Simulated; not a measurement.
A plane-wave DFT run (scalar-relativistic PAW potentials unless the input names others): input and command.

```yaml
crystal:
  lattice:
    - [3.742243466, 0.0, 0.0]
    - [-1.871121733, 3.2408779087, 0.0]
    - [0.0, 0.0, 5.7281323024]
  atoms:
    - { symbol: Hf, position: [0.0, 0.0, 0.0] }
    - { symbol: S, position: [0.6666666667, 0.3333333333, 0.76395205] }
    - { symbol: S, position: [0.3333333333, 0.6666666667, 0.23604795] }
basis:
  ecutwfc: 420
kpoints:
  mp_grid: { grid: [12, 11, 7] }
hamiltonian:
  xc: pbe
  dispersion: d3bj
scf:
  occupations: { method: gaussian, width: 0.05 }
  max_iter: 100
output:
  forces: true
  eigenvalues: true
  stress: true
```

```bash
dft run input.yaml --threads 1 --pin off --max-ram 2560MiB --backend cpu --events-out ev --progress --plain --runs-dir out
```

Abridged log:
```
Warning: crystal.symmetry: narrowed to the stabiliser of the k-point mesh — unitary ops 12 → 2; excluded 10 operations that carry a point of the 12×11×7 mesh (shift [0, 0, 0]) off the mesh (the run samples exactly the mesh kpoints.mp_grid names, as under crystal.symmetry.detect: false, and its converged state has the mesh's symmetry, not the crystal's; ε∞, the Born charges and the force constants of a linear response (`dielectric:` by the response, `phonons.method: dfpt`) are averaged over those of the crystal's operations that the state keeps within a tolerance, where `mesh_tensors`, `unavera ...
Basis set: ecut = 420 eV, 1387 PW (Γ), exchange–correlation on 54×54×80 points (8 copies of the dense FFT grid, shifted against one another)
Bands: 23, of which v1, the nominal top of the filled ones, is band 19 counted from 1 (18 counted from 0)
Symmetry: 2 space group operations
k-points: 463 of 924
SCF iter   1: F=—  HF=-17531.053986 eV  |F-HF|=—  |Δ(HF+E_count)|=         —  Δρ=1.74e-3  dr2=2.16e-3  ethr=1.77e-3  ⟨swp⟩=5.7  Hψ=45026  notcnv=0
SCF iter   2: F=—  HF=-17531.053112 eV  |F-HF|=—  |Δ(HF+E_count)|=   8.73e-4  Δρ=9.45e-4  dr2=4.86e-4  ethr=5.68e-6  ⟨swp⟩=2.4  Hψ=23940  notcnv=0
SCF iter   3: F=—  HF=-17531.053407 eV  |F-HF|=—  |Δ(HF+E_count)|=   2.95e-4  Δρ=2.05e-4  dr2=1.96e-5  ethr=1.28e-6  ⟨swp⟩=2.0  Hψ=17598  notcnv=0
SCF iter   4: F=—  HF=-17531.053288 eV  |F-HF|=—  |Δ(HF+E_count)|=   1.20e-4  Δρ=1.24e-4  dr2=1.11e-5  ethr=5.16e-8  ⟨swp⟩=2.0  Hψ=19481  notcnv=0
SCF iter   5: F=—  HF=-17531.053300 eV  |F-HF|=—  |Δ(HF+E_count)|=   1.21e-5  Δρ=4.31e-5  dr2=1.60e-6  ethr=2.91e-8  ⟨swp⟩=2.0  Hψ=17524  notcnv=0
SCF iter   6: F=—  HF=-17531.053302 eV  |F-HF|=—  |Δ(HF+E_count)|=   2.07e-6  Δρ=1.33e-5  dr2=1.41e-7  ethr=4.21e-9  ⟨swp⟩=2.2  Hψ=15097  notcnv=0
SCF iter   7: F=-17531.053302 eV  HF=-17531.053302 eV  |F-HF|=2.16e-8  |Δ(HF+E_count)|=   4.28e-7  Δρ=3.67e-6  dr2=1.63e-8  ethr=2.63e-10  ⟨swp⟩=5.2  Hψ=44650  notcnv=0
SCF 1 converged in 7 iterations: F = -17531.053302 eV  dr2 = 1.63e-8
SCF converged after 7 iterations
Free energy (F): -17531.053302 eV
Harris-Foulkes:  -17531.053302 eV  (|F-HF|=2.16e-8)
Internal energy: -17531.053302 eV  (E = F + TS)
E sigma→0 (E₀):  -17531.053302 eV
Fermi energy:    9.331637 eV
  E_disp       = -0.948784  (pairwise vdW)
--- Forces (eV/Å), atoms counted from 1 ---
  atom   1  Hf     0.00000000     0.00000000     0.00000000
  atom   2  S     -0.00000912     0.00001020    -0.48335925
  atom   3  S      0.00000912    -0.00001020     0.48335925
--- Stress (GPa, compression-positive) ---
       -3.523673      -0.000569       0.000052
       -0.000569      -3.523246      -0.000067
        0.000052      -0.000067       2.314162
  P = ⅓ Tr σ = -1.5776 GPa (-15.776 kbar)
```

One setting here is unusual or wrong in general: a mesh that breaks the symmetry (kpoints.mp_grid.grid: [12, 12, 6] → [12, 11, 7]). For this cell it did little harm to the result: the run converged in 7 SCF iterations (reference: 7) with an energy at zero smearing within 0.01 meV/atom of the reference's, pressure -1.58 GPa, largest force 0.483 eV/Å, gap on the mesh 1.23 eV. The program drops the symmetry operations that the mesh breaks, which leaves more k-points to solve, 463 here. A reference run from the same start on usual settings converged with pressure -1.58 GPa, largest force 0.483 eV/Å, gap on the mesh 1.22 eV.

It took 38 s on 1 thread of AMD EPYC 7R43 64-Core Processor (Zen 3) (shared host), peak memory 0.81 GiB.